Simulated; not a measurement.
**Li$_{2}$Se: two-dimensional strain map**

All numbers below come from an electronic-structure code, DFT PBE, scalar-relativistic, plane waves, PAW. Settings: plane waves to 420 eV, k-mesh 8×8×8 (Γ-centred), Gaussian smearing 0.05 eV. No spin polarisation. Energies are free energies at this smearing, counted from the undisturbed cell; pressure is positive in compression.

Reference structure (as given, not relaxed at this level; it stands at 0.0 GPa):

```xyz
3
Lattice="0.0000 3.0025 3.0025 3.0025 0.0000 3.0025 3.0025 3.0025 0.0000" Properties=species:S:1:pos:R:3 pbc="T T T"
Li    1.5012    1.5012    1.5012
Li    4.5038    4.5038    4.5038
Se    0.0000    0.0000    0.0000
```

The cell is strained by p along both x and y and by q along z, fractional coordinates fixed. Points are written (p, q).

Energy above the undisturbed cell in meV/atom (a dash: not computed):

```csv
p \ q,-0.030,-0.015,0.000,0.015,0.030
-0.030,17.1,?,9.2,8.1,8.8
-0.015,7.9,4.1,2.3,2.2,3.8
0.000,3.6,0.9,0.0,?,3.2
0.015,?,2.0,?,–,6.7
0.030,8.1,7.2,7.9,10.2,13.9
```

Question: Fill in the withheld energies.

Answer: (-0.030, -0.015): 12.2; (0.000, 0.015): 0.8; (0.015, -0.030): 3.7; (0.015, 0.000): 2.0.

Cost: 24 of the runs behind this (PBE single point; inputs of 3 atoms) took 1.6 to 3.4 s of wall time each (median 3 s), on one thread of Arm Neoverse V1 (where recorded). Some hosts were shared, so the times are rough. The program was a development build.
